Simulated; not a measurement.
Structure from Materials Project entry mp-2615 (possibly hypothetical), not relaxed further. The listed cell was then made from it by scaling, straining or moving an atom.

An input for LaZn: DFT, PBE, all-electron PAW with datasets made for the crystal, scalar-relativistic.

```yaml
crystal:
  lattice:
    - [3.75622244, 0.0563433366, 0.0563433366]
    - [0.0563433366, 3.75622244, 0.0563433366]
    - [0.0563433366, 0.0563433366, 3.75622244]
  atoms:
    - { symbol: La, position: [0.0, 0.0, 0.0] }
    - { symbol: Zn, position: [0.5, 0.5, 0.5] }
kpoints:
  mp_grid: { grid: [9, 9, 9] }
scf:
  occupations: { method: fermi_dirac, width: 0.08 }
hamiltonian:
  xc: pbe
  pseudopotentials: { kind: all_electron, datasets: crystal }
output:
  forces: true
  stress: true
  eigenvalues: true
  efg: { contact_densities: true }
```

Set-up and iterations as logged by the program (the results part is left out, to be predicted):

```
hamiltonian.pseudopotentials.datasets: crystal makes datasets for this crystal and solves the spheres of its atoms anew in each pass: cutoff 260.0 eV, the density's 1040.0 eV; for an error of 0.50 meV an atom under PBE, 1.0 meV for the cell; an energy difference from a run of another recipe may be off by several times the error for the cell, under r2SCAN by more, where some 0.1 meV an atom stays at smaller errors; Zn in spheres of 1.376 Å, 12 of its electrons in bands; La in spheres of 1.376 Å, 11 of its electrons in bands
band count auto-derived: 24 (N_el = 23.0; filled up to band 12; 16 by the electrons, moments and atoms)
Engine: dft
Pseudopotentials: kind: all_electron
Pseudopotential: La, paw, valence charge 11, recommended cutoff 260 eV (normal), Koelling and Harmon's equation, gaussian nucleus
Pseudopotential: Zn, paw, valence charge 12, recommended cutoff 260 eV (normal), Koelling and Harmon's equation, gaussian nucleus
Functional definition: PBE
  parameter kappa = 0.804
  parameter beta = 0.06672455060314922
  exchange = pbe_x(kappa = kappa, mu = beta*pi^2/3)
  correlation = pbe_c(beta = beta)
Crystal: 2 atoms, lattice volume = 52.962 Å³
Basis set: ecut = 260 eV, 491 PW (Γ), exchange–correlation on 40×40×40 points (8 copies of the dense FFT grid, shifted against one another)
Bands: 24, of which v1, the nominal top of the filled ones, is band 12 counted from 1 (11 counted from 0)
Symmetry: 12 space group operations
Space group: R-3m (ITA 166), of the structure as read, at distance tolerance 3.8e-5 Å
k-points: 85 of 729
Non-local potential: La, projectors of the file, l = 0: 2, l = 1: 2, l = 2: 1, l = 3: 2
Non-local potential: Zn, projectors of the file, l = 0: 1, l = 1: 1, l = 2: 2
PAW form: soft (Blöchl's): semilocal exchange-correlation on the pseudo side does not see the compensation charge
PAW one-centre angular grid: La, 590 points (default); XC on its mesh's 1849 points in the sphere
PAW one-centre angular grid: Zn, 590 points (default); XC on its mesh's 1925 points in the sphere
Initial density: superposition of atomic densities (neutral atoms: chi_scale 0, normalization atom)
Initial wavefunctions: pseudopotential atomic-orbital guess
Functional: x = pbe(κ = 0.804, μ = 0.2195149727645171), c = pbe(β = 0.06672455060314922)
iter 1 solved again at ethr=2.65e-3 eV; its pass at ethr=1.00e-1 eV (dr2=6.09e-1 eV) is discarded
SCF iter   1: F=—  HF=-279982.056106 eV  |F-HF|=—  |Δ(HF+E_count)|=         —  Δρ=2.73e-2  dr2=6.18e-1  ethr=2.65e-3  ⟨swp⟩=2.4  Hψ=11871  notcnv=0
SCF iter   2: F=—  HF=-279981.904788 eV  |F-HF|=—  |Δ(HF+E_count)|=   1.51e-1  Δρ=8.69e-3  dr2=6.33e-2  ethr=2.65e-3  ⟨swp⟩=3.0  Hψ=4619  notcnv=0
SCF iter   3: F=—  HF=-279981.874447 eV  |F-HF|=—  |Δ(HF+E_count)|=   3.03e-2  Δρ=9.04e-3  dr2=6.61e-2  ethr=2.75e-4  ⟨swp⟩=3.0  Hψ=4934  notcnv=0  defer=1
iter 4 solved again at ethr=1.56e-5 eV; its pass at ethr=2.75e-4 eV (dr2=3.58e-3 eV) is discarded
SCF iter   4: F=—  HF=-279981.856646 eV  |F-HF|=—  |Δ(HF+E_count)|=   1.78e-2  Δρ=2.19e-3  dr2=3.51e-3  ethr=1.56e-5  ⟨swp⟩=2.6  Hψ=6917  notcnv=0
SCF iter   5: F=—  HF=-279981.855965 eV  |F-HF|=—  |Δ(HF+E_count)|=   6.81e-4  Δρ=1.29e-3  dr2=1.10e-3  ethr=1.53e-5  ⟨swp⟩=2.5  Hψ=3136  notcnv=0
SCF iter   6: F=—  HF=-279981.856563 eV  |F-HF|=—  |Δ(HF+E_count)|=   5.98e-4  Δρ=3.99e-4  dr2=5.48e-5  ethr=4.78e-6  ⟨swp⟩=3.0  Hψ=4993  notcnv=0
SCF iter   7: F=—  HF=-279981.856575 eV  |F-HF|=—  |Δ(HF+E_count)|=   1.22e-5  Δρ=9.46e-5  dr2=3.92e-6  ethr=2.38e-7  ⟨swp⟩=3.0  Hψ=3396  notcnv=0
SCF iter   8: F=—  HF=-279981.856577 eV  |F-HF|=—  |Δ(HF+E_count)|=   2.02e-6  Δρ=3.26e-5  dr2=5.03e-7  ethr=1.70e-8  ⟨swp⟩=2.9  Hψ=3217  notcnv=0
SCF iter   9: F=—  HF=-279981.856577 eV  |F-HF|=—  |Δ(HF+E_count)|=   4.98e-8  Δρ=1.08e-5  dr2=5.93e-8  ethr=2.19e-9  ⟨swp⟩=3.0  Hψ=3882  notcnv=0
SCF iter  10: F=-279981.856577 eV  HF=-279981.856577 eV  |F-HF|=1.46e-9  |Δ(HF+E_count)|=   2.85e-9  Δρ=2.95e-6  dr2=4.89e-9  ethr=2.58e-10  ⟨swp⟩=2.3  Hψ=3103  notcnv=0
```

(1) What pressure will this run report?

Answers

(1) 0.56 GPa (positive in compression).

The run behind this (2 atoms in its input) needed 18 s of wall time on one thread (processor not recorded). The program was a development build.
